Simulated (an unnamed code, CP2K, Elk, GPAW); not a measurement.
# Cost and result for the equilibrium volume of Si

**What was measured.** The equilibrium volume of Si (Fd-3m) is reported as 20.02 Å³/atom at 295.65 K (a printed reference work). The runs below try to reproduce it.

The structure is cubic, space group Fd-3m (No. 227). Conventional cell: a = 5.444 Å, b = 5.444 Å, c = 5.444 Å, α = 90.00°, β = 90.00°, γ = 90.00°. Around Si (site symmetry -43m) lie 4 Si at 2.36 Å.

```csv
rung,level,program and potentials,cutoff (eV),k mesh,smearing,task,core time,chip,equilibrium volume (Å³/atom),miss,notes
GGA,PBEsol,"unnamed code, all-electron LAPW, scalar-relativistic",-,8 × 8 × 8,fermi-dirac 0.05,relaxation of cell and atoms,7.2 s,Arm Neoverse V1,20.04,+0.1 %,-
GGA,RPBE,"unnamed code, all-electron LAPW, scalar-relativistic",-,8 × 8 × 8,fermi-dirac 0.05,relaxation of cell and atoms,7.6 s,Arm Neoverse V1,20.81,+3.9 %,-
GGA,revPBE,"unnamed code, all-electron LAPW, scalar-relativistic",-,8 × 8 × 8,fermi-dirac 0.05,relaxation of cell and atoms,7.6 s,Arm Neoverse V1,20.72,+3.5 %,-
GGA,BLYP,"unnamed code, all-electron LAPW, scalar-relativistic",-,8 × 8 × 8,fermi-dirac 0.05,relaxation of cell and atoms,8.9 s,Arm Neoverse V1,21.16,+5.7 %,-
GGA + dispersion,PBEsol+D3(BJ),"GPAW, PAW data sets generated for this functional",600,8 × 8 × 8,fermi-dirac 0.05,equation of state,-,AMD EPYC 9R45 Zen 5,19.69,-1.6 %,-
GGA + dispersion,PBEsol+D4,"GPAW, PAW data sets generated for this functional",600,8 × 8 × 8,fermi-dirac 0.05,equation of state,-,AMD EPYC 9R45 Zen 5,19.82,-1.0 %,-
GGA,BLYP,"GPAW, PAW data sets generated for this functional",600,8 × 8 × 8,fermi-dirac 0.05,equation of state,-,Intel Xeon Platinum 8488C Sapphire Rapids,21.19,+5.8 %,-
GGA + dispersion,BLYP+D4,"GPAW, PAW data sets generated for this functional",600,8 × 8 × 8,fermi-dirac 0.05,equation of state,-,AMD EPYC 7B13 Zen 3,19.97,-0.2 %,-
GGA,PBEsol,"GPAW, PAW data sets generated for this functional",600,8 × 8 × 8,fermi-dirac 0.05,equation of state,-,Intel Xeon Platinum 8375C Ice Lake,20.11,+0.4 %,-
GGA,PBEint,"GPAW, PAW data sets generated for this functional",600,8 × 8 × 8,fermi-dirac 0.05,equation of state,-,Intel Xeon Platinum 8375C Ice Lake,20.26,+1.2 %,-
GGA + dispersion,revPBE+D3(zero damping),"GPAW, the program's PAW data sets (release 1.2.1) made for this functional",600,8 × 8 × 8,fermi-dirac 0.05,equation of state,-,Intel Xeon Skylake/Cascade Lake,20.50,+2.4 %,-
GGA + dispersion,BLYP+D3(BJ),"GPAW, PAW data sets generated for this functional",600,8 × 8 × 8,fermi-dirac 0.05,equation of state,-,Intel Xeon Platinum 8375C Ice Lake,19.86,-0.8 %,-
GGA + dispersion,PBEsol+D3(BJ),"CP2K, POTENTIAL_UZH Si GTH-PBE-q4; TZVP-MOLOPT-PBE-GTH basis",-,8 × 8 × 8,fermi-dirac 0.05,relaxation of cell and atoms,-,Arm Neoverse V1,19.86,-0.8 %,atomic basis; potentials made for PBE
GGA,PBE,"GPAW, SG15 ONCV 1.2",1100,8 × 8 × 8,fermi-dirac 0.05,equation of state,-,Intel Xeon Platinum 8488C Sapphire Rapids,20.54,+2.6 %,-
GGA,PBEsol,"Elk, all-electron APW+lo, large basis",-,8 × 8 × 8,fermi-dirac 0.05,equation of state,-,Intel Xeon Skylake/Cascade Lake,20.05,+0.1 %,-
```

Times are single runs on shared hosts, so they are rough; meshes, cutoffs and the tasks' sizes weigh on the time. All rows: no spin polarisation. Smearing widths are in eV. Meshes are those of the run's cell of 2 atoms unless a note names another. Relaxations start from the cell shown or near it and stop with a little pressure left. The cell shown, of 20.16 Å³ an atom, is the runs' start and not the measured value. Misses use the values as printed. Runs on faulty files, with rough fits or with known faults for this quantity aren't shown. No row holds spin-orbit coupling.

By rung: GGA 20.04 to 21.19; GGA + dispersion 19.69 to 20.50; GGA + dispersion in atomic bases 19.86 (Å³/atom). Measured: 20.02 Å³/atom at 295.65 K (a printed reference work). Closest, coarse meshes and atomic bases left aside, is PBEsol with the unnamed code, all-electron LAPW, scalar-relativistic (+0.1 %), and PBE misses by +2.6 % on plain settings. The runs are for a static lattice, while measurements hold temperature and zero-point motion.
